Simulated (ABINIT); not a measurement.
Runs of ABINIT 10.8.3 (patched build) on InTe. Symmetry: Fm-3m, No. 225, cubic system. The conventional cell has a = 6.160 Å, b = 6.160 Å, c = 6.160 Å, α = 90.00°, β = 90.00°, γ = 90.00°. Te (site symmetry m-3m) is surrounded by 6 In at 3.08 Å. Around In (site symmetry m-3m) lie 6 Te at 3.08 Å. 

```tsv
task	level	potentials or basis	k mesh	cutoff (eV)	fine-grid cutoff	gap on the mesh (eV)	V0 of scaled cells (Å³/atom)	B0 (GPa)
equation of state	BLYP+D3(BJ)	JTH PAW PBE v2.0	8 × 8 × 8	463	925.187 eV	-	(a)	46
single point	LDA	JTH PAW LDA v2.0	5 × 5 × 5	463	925.187 eV	none	-	-
band structure	BLYP	JTH PAW PBE v2.0	8 × 8 × 8	463	925.187 eV	none	-	-
single point	r2SCAN	JTH PAW PBE v2.0	6 × 6 × 6	544	1088.46 eV	none	-	-
band structure	PBE	JTH PAW PBE v2.0	8 × 8 × 8	463	925.187 eV	none	-	-
equation of state	revPBE+D3	JTH PAW PBE v2.0	8 × 8 × 8	463	925.187 eV	-	30.67	45
band structure	BP86	JTH PAW PBE v2.0	8 × 8 × 8	463	925.187 eV	none	-	-
single point	PBEsol	JTH PAW PBE v2.0	10 × 10 × 10	463	925.187 eV	none	-	-
band structure	revPBE	JTH PAW PBE v2.0	8 × 8 × 8	463	925.187 eV	none	-	-
band structure	HCTH407	JTH PAW PBE v2.0	8 × 8 × 8	463	925.187 eV	none	-	-
```

Alike in all rows: no spin polarisation; cell as given; smearing fermi-dirac 0.05 eV.

Question: Estimate the missing entries.

Answer: (a) 30.18.

Caveats: the PAW data sets were made with another functional, which shifts forces and pressure a little (some runs); spin-orbit coupling is left out, which moves the levels of the heavy elements (some runs); pressures at fixed basis lie under the slope of the energies (some runs).

A k mesh can miss the band edges, and the runs leave out spin-orbit coupling on In, Te.

A gap of «none» marks a metal or a gap under the smearing width.

Cost: 10 timed runs behind this (inputs of 2 atoms) took 6.2 s to 1.9 min of wall time each (median 67 s), on one thread of Arm Neoverse V1. Among them: LDA single point, 6.2 s; r2SCAN single point, 51 s; PBE band structure, 67 s; BP86 band structure, 67 s; revPBE band structure, 85 s; BLYP+D3(BJ) equation of state, 1.9 min. Launch command: `abinit run.abi > log 2>&1`. Each time covers all that its run computed. The hosts were shared with other jobs, which can slow a run.
